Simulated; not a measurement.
The cell is COD entry 1539399, as deposited and not checked against the literature; nothing was relaxed.

Below is the log of a run of the program.

```
Y: projections on atomic orbitals take those of the free atom 1s2 2s2 2p6 3s2 3p6 3d10 4s2 4p6 4d1 5s2, of charge +0.00 (hamiltonian.pseudopotentials.projection_atoms)
In: projections on atomic orbitals take those of the free atom 1s2 2s2 2p6 3s2 3p6 3d10 4s2 4p6 4d10 5s2 5p1, of charge +0.00 (hamiltonian.pseudopotentials.projection_atoms)
LAPW: plane waves up to 7.120 Å⁻¹, error target 5.0e-4 eV per atom; small_component_spin mean_spin; Y in spheres of 1.626 Å, 27 of its electrons in bands, Dirac shells []; In in spheres of 1.626 Å, 21 of its electrons in bands, Dirac shells []
Engine: dft
Pseudopotentials: kind: all_electron
Pseudopotential: Y, LAPW, valence charge 27, Koelling and Harmon's equation, gaussian nucleus
Pseudopotential: In, LAPW, valence charge 21, Koelling and Harmon's equation, gaussian nucleus
Functional definition: PBE
  parameter kappa = 0.804
  parameter beta = 0.06672455060314922
  exchange = pbe_x(kappa = kappa, mu = beta*pi^2/3)
  correlation = pbe_c(beta = beta)
Crystal: 4 atoms, lattice volume = 97.336 Å³
Basis set: ecut = 193.15170335526557 eV, 619 PW (Γ), exchange–correlation at level 2
Bands: 54, of which v1, the nominal top of the filled ones, is band 45 counted from 1 (44 counted from 0)
Symmetry: 48 space group operations
Space group: Pm-3m (ITA 221), of the structure as read, at distance tolerance 4.6e-5 Å
k-points: 35 of 729
Non-local potential: Y, projectors of the file, none
Non-local potential: In, projectors of the file, none
Initial density: superposition of atomic densities (chi_scale 0.1, normalization cell, long waves kept (reshape's long-wave potential 0.00 eV rms))
Initial wavefunctions: plane waves of lowest kinetic energy (no species holds an atomic orbital)
Functional: x = pbe(κ = 0.804, μ = 0.2195149727645171), c = pbe(β = 0.06672455060314922)
iter 1 solved again at ethr=3.50e-4 eV; its pass at ethr=1.00e-1 eV (dr2=3.15e-1 eV) is discarded
SCF iter   1: F=—  HF=-572259.253011 eV  |F-HF|=—  |Δ(HF+E_count)|=         —  Δρ=1.13e-2  dr2=3.15e-1  ethr=3.50e-4  ⟨swp⟩=2.7  Hψ=11751  notcnv=0
preconditioner: auto → Kerker (q_TF=auto, 2.693 Å⁻¹)  [metal: Δε(μ)=0.051 eV  Ē_g=15.720 eV  σ=0.030 eV  W_gap=0.40  n_scr=26 (ndim 8)  ℏωp=26.1 eV  f_vac=0.000  D(μ)=1.82/eV (n_scr^D=6)]
SCF iter   2: F=—  HF=-572258.994813 eV  |F-HF|=—  |Δ(HF+E_count)|=   2.58e-1  Δρ=6.85e-3  dr2=9.76e-2  ethr=3.50e-4  ⟨swp⟩=2.1  Hψ=6103  notcnv=0
preconditioner: auto → Resta (q_TF=auto, 2.693 Å⁻¹)  ε∞=3.6  [insulator: Δε(μ)=0.090 eV  Ē_g=16.228 eV  σ=0.030 eV  W_gap=0.52  n_scr=26 (ndim 8)  ℏωp=26.1 eV  f_vac=0.000  D(μ)=0.94/eV (n_scr^D=0)  ε∞_Penn≈3.6]
SCF iter   3: F=—  HF=-572258.959634 eV  |F-HF|=—  |Δ(HF+E_count)|=   3.52e-2  Δρ=4.18e-3  dr2=3.50e-2  ethr=1.08e-4  ⟨swp⟩=2.0  Hψ=5948  notcnv=0
iter 4 solved again at ethr=3.45e-6 eV; its pass at ethr=3.89e-5 eV (dr2=3.11e-3 eV) is discarded
SCF iter   4: F=—  HF=-572258.951669 eV  |F-HF|=—  |Δ(HF+E_count)|=         —  Δρ=1.29e-3  dr2=3.11e-3  ethr=3.45e-6  ⟨swp⟩=2.0  Hψ=9865  notcnv=0
the basis was enlarged: its passes take 253.2 KiB over the memory plan, 1 of 1 planned eigensolver slots
SCF iter   5: F=—  HF=-572258.951263 eV  |F-HF|=—  |Δ(HF+E_count)|=   4.06e-4  Δρ=2.71e-4  dr2=1.33e-4  ethr=3.45e-6  ⟨swp⟩=2.0  Hψ=5782  notcnv=0
SCF iter   6: F=—  HF=-572258.951274 eV  |F-HF|=—  |Δ(HF+E_count)|=   1.07e-5  Δρ=5.33e-5  dr2=5.04e-6  ethr=1.48e-7  ⟨swp⟩=2.0  Hψ=5783  notcnv=0
SCF iter   7: F=—  HF=-572258.951264 eV  |F-HF|=—  |Δ(HF+E_count)|=   9.37e-6  Δρ=2.28e-5  dr2=4.41e-7  ethr=5.60e-9  ⟨swp⟩=2.3  Hψ=5792  notcnv=0
SCF iter   8: F=—  HF=-572258.951264 eV  |F-HF|=—  |Δ(HF+E_count)|=   3.84e-7  Δρ=8.35e-6  dr2=1.57e-7  ethr=4.90e-10  ⟨swp⟩=3.0  Hψ=5873  notcnv=0
SCF iter   9: F=-572258.951264 eV  HF=-572258.951264 eV  |F-HF|=2.05e-8  |Δ(HF+E_count)|=   7.57e-9  Δρ=3.73e-6  dr2=3.24e-8  ethr=1.74e-10  ⟨swp⟩=2.1  Hψ=5784  notcnv=0
SCF 1 converged in 9 iterations: F = -572258.951264 eV  dr2 = 3.24e-8
NSCF: frozen V_eff on 57 k-points
SCF converged after 9 iterations
Free energy (F): -572258.951264 eV
Harris-Foulkes:  -572258.951264 eV  (|F-HF|=2.05e-8)
Internal energy: -572258.948679 eV  (E = F + TS)
E sigma→0 (E₀):  -572258.949971 eV
Entropy (-TS):   -0.002585 eV (-0.646 meV/atom)
Fermi energy:    14.989513 eV
--- Per-component energies (eV) ---
  E_band       = -4520.976105
  E_kinetic    = 598965.067221
  E_xc         = -16047.029691
  E_electrostatic = -1155176.986209  (all electrons and nuclei)
  E_smearing   = -0.002585  (= −TS)
  E_closure    = 0.000000  (closes the sum)
  E_atoms      = -572245.010384  (free atoms, spherical and without spin; not in F)
  Σ components = -572258.951264   (vs F -572258.951264, Δ=0.00e0)
  Basis errors (estimates in eV, not in F): energy 9.2e-5 per atom: plane waves 6.8e-5 (4.8e-5 summed), levels above the bands 1.2e-83, relativity 1.6e-8, radial functions 2.4e-5, core shells 2.5e-8; eigenvalues (radial functions only) 8.4e-7; not estimated: angular momenta, meshes, grids; target (lapw.basis_error) 5.0e-4; muffin-tin radii Y 1.626 Å, In 1.626 Å
--- Forces (eV/Å), atoms counted from 1 ---
  atom   1  Y      0.00000000     0.00000000    -0.00000000
  atom   2  In     0.00000000     0.00000000     0.00000000
  atom   3  In    -0.00000000     0.00000000     0.00000000
  atom   4  In    -0.00000000    -0.00000000     0.00000000
  max |Σ_I F_I| component: 5.51e-31 eV/Å
--- Stress (GPa, compression-positive) ---
        2.005763       0.000000       0.000000
        0.000000       2.005763       0.000000
        0.000000       0.000000       2.005763
  P = ⅓ Tr σ = 2.0058 GPa (20.058 kbar)
--- Band table (eV; the first three rows and the last of 35) ---
  k-point 0: bands = ["-266.2365", "-266.2365", "-266.2365", "-130.8442", "-130.8442", "-130.8398", "-130.8398", "-130.8398", "-100.4556", "-100.4549", "-100.4549", "-58.9580", "-58.9580", "-58.9580", "-58.9212", "-58.9212", "-58.9212", "-58.9208", "-58.9208", "-58.9208", "-27.7702", "-7.8077", "-7.8077", "-7.8077", "0.1504", "0.1542", "0.1542", "0.1542", "0.3439", "0.3439", "0.4951", "0.4951", "0.4951", "0.5910", "0.5910", "0.7458", "0.7733", "0.7733", "0.7733", "5.6392", "12.1297", "12.1297", "13.3878", "13.3878", "13.3878", "17.0225", "17.0225", "17.0225", "17.7314", "18.5948", "18.5948", "18.9221", "18.9221", "18.9221"]
  k-point 1: bands = ["-266.2365", "-266.2365", "-266.2365", "-130.8442", "-130.8442", "-130.8398", "-130.8398", "-130.8398", "-100.4556", "-100.4550", "-100.4549", "-58.9579", "-58.9579", "-58.9579", "-58.9212", "-58.9212", "-58.9212", "-58.9208", "-58.9208", "-58.9208", "-27.7701", "-7.8123", "-7.8080", "-7.8080", "0.1580", "0.1635", "0.1705", "0.1705", "0.3480", "0.3557", "0.4914", "0.4974", "0.4974", "0.5816", "0.5913", "0.7368", "0.7533", "0.7533", "0.7733", "5.7393", "11.4124", "12.2065", "13.4125", "13.4125", "13.9541", "16.8141", "16.8141", "17.0281", "17.4013", "18.0264", "18.7543", "19.2945", "19.2945", "20.1376"]
  k-point 2: bands = ["-266.2365", "-266.2365", "-266.2365", "-130.8442", "-130.8442", "-130.8398", "-130.8398", "-130.8398", "-100.4556", "-100.4550", "-100.4549", "-58.9579", "-58.9579", "-58.9578", "-58.9213", "-58.9212", "-58.9212", "-58.9209", "-58.9209", "-58.9208", "-27.7698", "-7.8242", "-7.8088", "-7.8088", "0.1679", "0.2002", "0.2179", "0.2179", "0.3588", "0.3886", "0.4815", "0.5025", "0.5025", "0.5541", "0.5919", "0.6974", "0.6974", "0.7111", "0.7733", "6.0362", "10.2799", "12.4385", "13.4660", "13.4660", "14.7489", "16.1683", "16.5168", "16.5168", "17.0424", "18.3675", "19.5390", "19.7993", "19.7993", "20.3339"]
  k-point 34: bands = ["-266.2365", "-266.2365", "-266.2365", "-130.8442", "-130.8442", "-130.8398", "-130.8398", "-130.8398", "-100.4552", "-100.4552", "-100.4552", "-58.9634", "-58.9547", "-58.9547", "-58.9241", "-58.9241", "-58.9241", "-58.9183", "-58.9183", "-58.9182", "-27.7679", "-7.8320", "-7.8311", "-7.8311", "0.2732", "0.2814", "0.2866", "0.2866", "0.3540", "0.3540", "0.3654", "0.5147", "0.5269", "0.5269", "0.5491", "0.5491", "0.7279", "0.7279", "0.7410", "9.5738", "10.0364", "10.0364", "11.6193", "12.6169", "12.6517", "12.6517", "17.1379", "17.9387", "17.9387", "19.1790", "19.1790", "19.2914", "23.2927", "23.3154"]
--- Löwdin populations: 4 sites ---
  site symbol       q [e]
     0      Y     38.6432
     1     In     49.1059
     2     In     49.1059
     3     In     49.1059
  spilling = 0.000210 (of n_electrons = 186.000000)
```

The cell and starting positions:

```
CELL_PARAMETERS angstrom
4.60000 0.00000 0.00000
0.00000 4.60000 0.00000
0.00000 0.00000 4.60000
ATOMIC_POSITIONS crystal
Y 0.00000 0.00000 0.00000
In 0.00000 0.50000 0.50000
In 0.50000 0.00000 0.50000
In 0.50000 0.50000 0.00000
```

Parts of the input that the log doesn't repeat:

```yaml
  band_path:
    path:
      - [0.0, 0.0, 0.0]
      - [0.0, 0.5, 0.0]
      - [0.5, 0.5, 0.0]
      - [0.0, 0.0, 0.0]
      - [0.5, 0.5, 0.5]
      - [0.0, 0.5, 0.0]
      - [0.5, 0.5, 0.5]
      - [0.5, 0.5, 0.0]
    npoints: 8
output:
  forces: true
  stress: true
  eigenvalues: true
  populations: true
  dos: { projected: true, de: 0.2, e_range: [-14, 8] }
```

Problem. Write the input that produced this log.

Solution. 
```yaml
crystal:
  lattice:
    - [4.6, 0.0, 0.0]
    - [0.0, 4.6, 0.0]
    - [0.0, 0.0, 4.6]
  atoms:
    - { symbol: "Y", position: [0.0, 0.0, 0.0] }
    - { symbol: In, position: [0.0, 0.5, 0.5] }
    - { symbol: In, position: [0.5, 0.0, 0.5] }
    - { symbol: In, position: [0.5, 0.5, 0.0] }
kpoints:
  mp_grid: { grid: [9, 9, 9] }
  band_path:
    path:
      - [0.0, 0.0, 0.0]
      - [0.0, 0.5, 0.0]
      - [0.5, 0.5, 0.0]
      - [0.0, 0.0, 0.0]
      - [0.5, 0.5, 0.5]
      - [0.0, 0.5, 0.0]
      - [0.5, 0.5, 0.5]
      - [0.5, 0.5, 0.0]
    npoints: 8
scf:
  occupations: { method: fermi_dirac, width: 0.03 }
hamiltonian:
  xc: pbe
  pseudopotentials: { kind: all_electron, lapw: { basis_error: 0.0005 } }
output:
  forces: true
  stress: true
  eigenvalues: true
  populations: true
  dos: { projected: true, de: 0.2, e_range: [-14, 8] }
```
This is the input that was run; digits and keys that the log doesn't show could differ in an equivalent one.

Time and hardware: the run behind this (4 atoms in its input) took 54 s (wall time) on one thread (processor not recorded). The program was a development build.
